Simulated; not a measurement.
## SrVO₃: checking an input

SrVO₃ is taken as a measured crystal structure (space group Pm-3m), 5 atoms in the cell. Source: COD entry 1512118; the sample's temperature and pressure aren't taken into account, and it need not be the stable phase.

Method: development build ahead of 0.2.0, DFT, r2SCAN, PAW, plane waves, scalar-relativistic.

```yaml
crystal:
  lattice:
    - [3.8425, 0.0, 0.0]
    - [0.0, 3.8425, 0.0]
    - [0.0, 0.0, 3.8425]
  atoms:
    - { symbol: Sr, position: [0.0, 0.0, 0.0] }
    - { symbol: V, position: [0.5, 0.5, 0.5], spin: 2.0 }
    - { symbol: O, position: [0.5, 0.0, 0.5] }
    - { symbol: O, position: [0.0, 0.5, 0.5] }
    - { symbol: O, position: [0.5, 0.5, 0.0] }
magnetization:
  spin_polarized: true
hamiltonian:
  xc: r2scan
  pseudopotentials: { kind: paw }
basis:
  ecutwfc: 500
kpoints:
  mp_grid: { grid: [6, 6, 6] }
scf:
  occupations: { method: fixed }
  lower_state_search: "off"
  max_iter: 80
output:
  forces: true
  stress: true
```

A semilocal functional without U tends to delocalise d and f electrons, and can give a metal where the real compound is an insulator. A small moment in a metal is sensitive to the mesh and the smearing. With one magnetic atom in the cell its copies can only be parallel; orders in a larger cell may lie lower. Only one magnetic start was run, with no search, so the state need not be the lowest.

Launched as:
```sh
dft run input.yaml --threads 2 --pin off --max-ram 5120MiB --backend cpu --events-out ev --progress --plain --runs-dir out
```

Machine: 2 threads of Intel(R) Xeon(R) Platinum 8375C CPU @ 2.90GHz (Ice Lake) (shared host).

Q: Does the program run this input?

A: No, it refuses it: inconsistent input (scf.occupations.method, magnetization): a σ = 0 step fill (method: fixed, or a smearing width below the step floor) cannot realise an odd electron count (41) without a locked total moment — the per-k integer fill puts the same N_el/2 bands in each spin channel; set magnetization.spin_polarized: true with magnetization.spin_locking.lock_magnetization: hard and an odd magnetization.initial_magnetization (the unpaired electron then fills one channel), or use a smearing method with a finite width, such as fermi_dirac

Q: What has to change?

A: The setting at fault is “fixed occupations”: with Fermi–Dirac smearing of 0.03 eV and the automatic number of bands the same cell converges in 31 iterations, spin-polarised, site moments V2 0.69 μB, total 0.84 μB per cell, no gap on the k-mesh. Changes that cure it: Fermi–Dirac smearing of 0.1 eV (18 iterations, free energy shifted by -7.0 meV/atom, zero-width estimate shifted by -1.9 meV/atom, pressure -0.4 GPa against -0.9, moments V2 0.78 μB against V2 0.69).
